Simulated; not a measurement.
Crystal: LaSi2Rh2.

```xyz
5
Lattice="-2.0618 2.0618 5.1730 2.0618 -2.0618 5.1730 2.0618 2.0618 -5.1730" Properties=species:S:1:pos:R:3 pbc="T T T"
La    0.0000    0.0000    0.0000
Rh    2.0618    0.0000    2.5865
Rh    0.0000    2.0618    2.5865
Si    0.0000    0.0000    3.8307
Si    0.0000    0.0000    6.5154
```

The cell comes from a database or a generator and needn't be the stable form of this composition.

| Quantity | Value |
| --- | --- |
| Program | unnamed code |
| Task | single point |
| Functional | PBE |
| Potentials or basis | built-in PAW |
| Cutoff | 420 eV (not typed: the program's choice for these potentials) |
| k mesh | 9 × 9 × 9 |
| Occupations | fermi-dirac, width 0.05 eV |
| Spin | no spin polarisation |

On this cell: pressure 1.7 GPa; largest force 0.253 eV/Å; band gap on the k mesh none (metal or under the smearing width).

The same run follows on a disturbed copy (atoms moved at random, drawn with an rms of 0.05 Å):

```xyz
5
Lattice="-2.0618 2.0618 5.1730 2.0618 -2.0618 5.1730 2.0618 2.0618 -5.1730" Properties=species:S:1:pos:R:3 pbc="T T T"
La    0.0153   -0.0134    0.0237
Rh    2.0500   -0.0038    2.5916
Rh   -0.0403    2.0475    2.5650
Si   -0.0153   -0.0105    3.8442
Si    0.0284    0.0435    6.5363
```

Task: What changes?

Result: The energy (extrapolated to zero smearing) moves by +9.3 meV/atom; pressure 2.1 GPa; largest force 0.927 eV/Å; band gap on the k mesh none (metal or under the smearing width).

Forces in eV/Å, atoms in the order of the input:
```
La  -0.085  0.134 -0.157
Rh  -0.156  0.238  0.133
Rh   0.725  0.116  0.388
Si   0.097  0.014  0.154
Si  -0.582 -0.501 -0.518
```

Stress tensor (GPa, compression positive):
```
 2.23 -0.03  0.83
-0.03  1.79  0.38
 0.83  0.38  2.21
```

Of two timed runs behind this (PBE single point; inputs of 5 atoms), the shorter took 11 s of wall time and the longer 89 s, on 2 threads of Arm Neoverse N1. Launch command: `dft run input.yaml --threads 2 --pin off --max-ram 5120MiB --backend cpu --events-out ev --progress --plain --runs-dir out`. The hosts were shared, and the program was a development build.
